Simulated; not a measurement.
# Two runs on InTe

The geometry is COD entry 1537671, unchecked; take it as a test cell.

First run: DFT, PBE, all-electron LAPW, scalar-relativistic.

Command: `dft run input.yaml --threads 1 --pin off --max-ram 2048MiB --backend cpu --events-out ev --progress --plain --runs-dir out` The run took 17 s on 1 thread of Intel(R) Xeon(R) Platinum 8375C CPU @ 2.90GHz (Ice Lake), on a shared host, peak memory 0.41 GiB.

```yaml
crystal:
  lattice:
    - [3.61, 0.0, 0.0]
    - [0.0, 3.61, 0.0]
    - [0.0, 0.0, 3.61]
  atoms:
    - { symbol: In, position: [0.0, 0.0, 0.0] }
    - { symbol: Te, position: [0.5, 0.5, 0.5] }
kpoints:
  mp_grid: { grid: [10, 10, 10] }
scf:
  occupations: { method: fermi_dirac, width: 0.05 }
hamiltonian:
  xc: pbe
  pseudopotentials:
    kind: all_electron
    lapw: { basis_error: 0.001 }
    dirac_shells: { In: ["3p", "3d"], Te: ["3p", "3d"] }
output:
  forces: true
  stress: true
  eigenvalues: true
```

Result: converged; pressure 14.02 GPa; 9 SCF iterations.

Spin–orbit coupling is left out, though it moves levels of the heavy atoms by tenths of an eV or more.

The input is then changed:

```diff
@@ -8,5 +8,5 @@
     - { symbol: Te, position: [0.5, 0.5, 0.5] }
 kpoints:
-  mp_grid: { grid: [10, 10, 10] }
+  mp_grid: { grid: [8, 8, 8] }
 scf:
   occupations: { method: fermi_dirac, width: 0.05 }
@@ -21,3 +21,4 @@
   stress: true
   eigenvalues: true
+accuracy: medium
```

(1) What does the second run give?

Answers

(1) It converged; energy at zero smearing -18.5 meV/atom from the first run; pressure 13.72 GPa; 8 SCF iterations.
